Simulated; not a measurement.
Crystal: IrO2.

```
CELL_PARAMETERS angstrom
4.90337 0.00000 0.00000
0.00000 4.90337 0.00000
0.00000 0.00000 4.90337
ATOMIC_POSITIONS crystal
Ir 0.00000 0.00000 0.00000
Ir 0.00000 0.50000 0.50000
Ir 0.50000 0.00000 0.50000
Ir 0.50000 0.50000 0.00000
O 0.34987 0.34987 0.34987
O 0.65013 0.84987 0.15013
O 0.15013 0.65013 0.84987
O 0.84987 0.15013 0.65013
O 0.65013 0.65013 0.65013
O 0.34987 0.15013 0.84987
O 0.84987 0.34987 0.15013
O 0.15013 0.84987 0.34987
```

Measurements of this composition are mostly on another form, of space group No. 136.

Program: an electronic-structure code. Alike in all runs: potentials or basis built-in PAW; no spin polarisation; cell as given; k mesh 5 × 5 × 5; cutoff (eV) 420; smearing fermi-dirac 0.05 eV.

Order these runs on this cell by their pressure, lowest first.
A. level PBE; points for each segment of the path 10
B. level PBEsol+U; U Ir d U = 3 eV; hubbard projectors ortho-atomic (the default); double counting fll (the default)
C. level PBEsol+U; U Ir d U = 8 eV; hubbard projectors ortho-atomic (the default); double counting fll (the default)
D. level PBEsol+U; U Ir d U = 6 eV; hubbard projectors ortho-atomic (the default); double counting fll (the default)

B (-6.6 GPa), D (-3.5 GPa), C (-0.4 GPa), A (2.9 GPa).

Caveats: U without spin polarisation on a metal has little footing (some runs); the PAW data sets come from PBE, with cores solved anew for the run's functional, which leaves a small shift of forces and pressure (some runs).

Wall time of the runs with 12 atoms in the input: PBEsol+U single point (3 runs), 2.9 to 3 s each; PBE band structure, 13 s. They ran on 4 threads of Arm Neoverse V1. Launch command: `dft run input.yaml --threads 4 --pin off --max-ram 11264MiB --backend cpu --events-out ev --progress --plain --runs-dir out`. This isn't a like-for-like benchmark. The hosts were shared with other jobs. The program was a development build.
